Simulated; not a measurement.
Space group Pm-3m (No. 221). a = 3.083 Å, b = 3.083 Å, c = 3.083 Å, α = 90.00°, β = 90.00°, γ = 90.00°
```
atom site symmetry x y z
  Mg    1a m-3m  0.0000  0.0000  0.0000
  Rh    1b m-3m  0.5000  0.5000  0.5000
```

Equation of state of this MgRh structure (not necessarily the ground state), with shape and atoms relaxed at each volume where symmetry leaves them free. It has no gap at any of these volumes. The calculation used DFT PBEsol, scalar-relativistic, plane waves, PAW.

Settings: cutoff 420 eV, Γ-centred mesh 14×14×14 on the computed 2-atom cell, Gaussian smearing of 0.10 eV; no spin polarisation.

```
V (Å³/atom) E − E(largest V) (meV/atom) P (GPa)
     12.889                        56.46    21.69
     13.329                         6.70    14.84
     13.768                       -25.79     9.05
     14.207                       -43.65     4.15
     14.647                       -49.11    -0.01
     15.086                       -44.08    -3.53
     15.526                       -30.13    -6.52
     16.112                         0.00    -9.81
```

Q: Fit a third-order Birch–Murnaghan equation to E(V).

A: V0 = 14.64 Å³/atom, B0 = 127 GPa, B0' = 4.5.

Wall time of the runs with 2 atoms in the input, where recorded: PBEsol single point (4 runs), 3.2 to 4.2 s each; PBEsol cell relaxation, 16 s. They ran on one thread of Arm Neoverse V1. This isn't a like-for-like benchmark. The hosts were shared, so the times are rough. The program was a development build.
